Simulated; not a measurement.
Runs of the program on NaCrO2. Symmetry: R-3m, No. 166, trigonal system. The conventional cell has a = 2.991 Å, b = 2.991 Å, c = 15.762 Å, α = 90.00°, β = 90.00°, γ = 120.00°. Cr (site symmetry -3m) has 6 O at 2.02 Å as nearest neighbours. Na (site symmetry -3m) has 6 O at 2.34 Å as nearest neighbours. O (site symmetry 3m) is surrounded by 3 Cr at 2.02 Å. The cell is a database's computed one.

```csv
task,level,cutoff (eV),smearing,points for each segment of the path,gap on the mesh (eV),pressure (GPa),moment (μB),largest force (eV/Å)
single point,PBE,420,gaussian 0.013 eV,-,1.33,4.3,3.00,0.04
single point,PBE,420,gaussian 0.015 eV,-,1.33,4.3,3.00,0.04
band structure,r2SCAN,500,fermi-dirac 0.05 eV,14,(b),-0.2,3.00,0.09
single point,PBE,420,gaussian 0.017 eV,-,1.33,4.3,3.00,0.04
single point,PBE,420,gaussian 0.014 eV,-,1.33,4.3,3.00,0.04
single point,PBE,420,gaussian 0.016 eV,-,1.33,4.3,3.00,0.04
single point,PBE,420,gaussian 0.018 eV,-,1.33,4.3,3.00,0.04
band structure,revPBE,420,fermi-dirac 0.05 eV,14,1.45,8.3,3.00,(a)
```

Alike in all rows: potentials or basis built-in PAW; spin collinear, ferromagnetic start; cell as given; k mesh 10 × 10 × 10.

Task: Fill in the values left out.

Result: (a) 0.05; (b) 2.47.

Caveats: a cell with one magnetic atom can't hold antiferromagnetic order, which such compounds often take; the PAW data sets come from PBE, with cores solved anew for the run's functional, which leaves a small shift of forces and pressure (some runs); the magnetic or orbital state may not be the lowest (some runs).

A k mesh can miss the band edges.

Wall-clock times with 4 atoms in the input: PBE single point (6 runs), 6.6 to 8.6 s each; revPBE band structure, 13 s; r2SCAN band structure, 27 s. They ran on 2 threads of Arm Neoverse V2. Launch command: `dft run input.yaml --threads 2 --pin off --max-ram 5632MiB --backend cpu --events-out ev --progress --plain --runs-dir out`. The times give a sense of scale, and aren't a controlled comparison. The hosts were shared, so the times are rough. The program was a development build.
